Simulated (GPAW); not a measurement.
The system is TiAl3.

```
CELL_PARAMETERS angstrom
3.95567 0.00000 0.00000
0.00000 3.95567 0.00000
0.00000 0.00000 3.95567
ATOMIC_POSITIONS crystal
Ti 0.00000 0.00000 0.00000
Al 0.00000 0.50000 0.50000
Al 0.50000 0.00000 0.50000
Al 0.50000 0.50000 0.00000
```

The cell comes from a database or a generator and needn't be the stable form of this composition.

```yaml
Program: GPAW 26.7.0
Task: relaxation of cell and atoms
Functional: PBEsol
Dispersion: D3(BJ)+ATM
Potentials_or_basis: PAW data sets generated in the run's folder for this functional
Cutoff: 600 eV
Basis: pw
k_mesh: 7 × 7 × 7
Occupations: fermi-dirac, width 0.05 eV
Spin: no spin polarisation
```

At the start: pressure -4.1 GPa; volume 15.47 Å³/atom.

How do energy, volume and symmetry change on relaxing?

Over 3 steps the energy falls by 6.7 meV/atom and the volume is 14.89 Å³/atom (-3.7 %); space group Pm-3m (No. 221, to 0.05 Å).

Step by step:
```tsv
step	energy change (eV)	largest force (eV/Å)	pressure (GPa)	volume (Å³)
1	0.0000	0.0000	-4.15	61.90
2	-0.0061	0.0000	-3.70	61.63
3	-0.0266	0.0000	0.16	59.58
```

Final structure:
```
Ti Al
1.0
     3.90568    0.00000    0.00000
     0.00000    3.90568    0.00000
     0.00000    0.00000    3.90568
Ti Al
1 3
Cartesian
  0.0000 0.0000 0.0000
  0.0000 1.9528 1.9528
  1.9528 0.0000 1.9528
  1.9528 1.9528 0.0000
```

Caveat: the real-space grid changes only in steps as the cell moves; pairwise dispersion overbinds metals, which lowers pressure and volume.

Time and hardware: the GPAW run behind this (4 atoms in its input) needed 46 s (wall time) on one thread of Arm Neoverse V2. The host was shared, so the time is rough.
